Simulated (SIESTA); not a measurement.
Crystal: MnAu.

```xyz
2
Lattice="3.2078 0.0000 0.0000 0.0000 3.2078 0.0000 0.0000 0.0000 3.2078" Properties=species:S:1:pos:R:3 pbc="T T T"
Au    0.0000    0.0000    0.0000
Mn    1.6039    1.6039    1.6039
```

The cell comes from a database or a generator and needn't be the stable form of this composition.

Base run:

* Program: SIESTA 5.4.2
* Functional: PBE
* Potentials or basis: PseudoDojo 0.4 standard (PBE files)
* Basis: DZP (energy shift 0.003 Ry; two zetas on semicore shells)
* Grid cutoff: 800 Ry
* Energy shift: 0.003 Ry
* k mesh: 8 × 8 × 8
* Occupations: fermi-dirac, width 0.05 eV
* Spin: collinear spin, ferromagnetic start
* Starting moments: [0.0, 4.0] μB
* Fixed moment: 4 μB

Its results: pressure 1.1 GPa; site moments Au -0.25; Mn +4.25 μB.

Task: The run is repeated on the same cell with these changes: fixed moment from 4 μB to 1 μB. What comes out?

Result: Pressure -15.3 GPa; site moments Au -0.18; Mn +1.18 μB.

Caveats: short orbitals over semicore shells can move pressures by several GPa; the basis of atomic orbitals isn't converged, which shifts pressures, moduli and gaps; the total moment is fixed, so each spin has its own Fermi level; the moment is held away from its start (some runs).

Run times: of two timed runs behind this (PBE single point; inputs of 2 atoms), the shorter took 2.1 min of wall time and the longer 3.5 min, on one thread of Intel Xeon Platinum 8259CL (Skylake/Cascade Lake). Launch command of the longer: `siesta MnAu.fdf > MnAu.out 2>&1`. The hosts were shared with other jobs, which can slow a run.
